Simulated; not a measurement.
A plane-wave DFT run (scalar-relativistic PAW potentials unless the input names others): input and command.

```yaml
crystal:
  lattice:
    - [0.0, 3.0183625155, 3.0183625155]
    - [3.0183625155, 0.0, 3.0183625155]
    - [3.0183625155, 3.0183625155, 0.0]
  atoms:
    - { symbol: Sn, position: [0.0, 0.0, 0.0] }
    - { symbol: Se, position: [0.5, 0.5, 0.5] }
basis:
  ecutwfc: 420
kpoints:
  mp_grid: { grid: [10, 10, 10], kspacing: 0.3 }
hamiltonian:
  xc: pbe
  dispersion: d3bj
scf:
  occupations: { method: gaussian, width: 0.02 }
  max_iter: 80
output:
  forces: true
  eigenvalues: true
  stress: true
```

```bash
dft run input.yaml --threads 1 --pin off --max-ram 2560MiB --backend cpu --events-out ev --progress --plain --runs-dir out
```

Problem. Will this input run?

Solution. The program refuses it, because of a mesh typed together with a spacing (kpoints.mp_grid.kspacing: not typed → 0.3). Without that key it is accepted.

Abridged log:
```
Error: invalid value for `kpoints.mp_grid.kspacing`: mutually exclusive with `grid` — set one or the other
```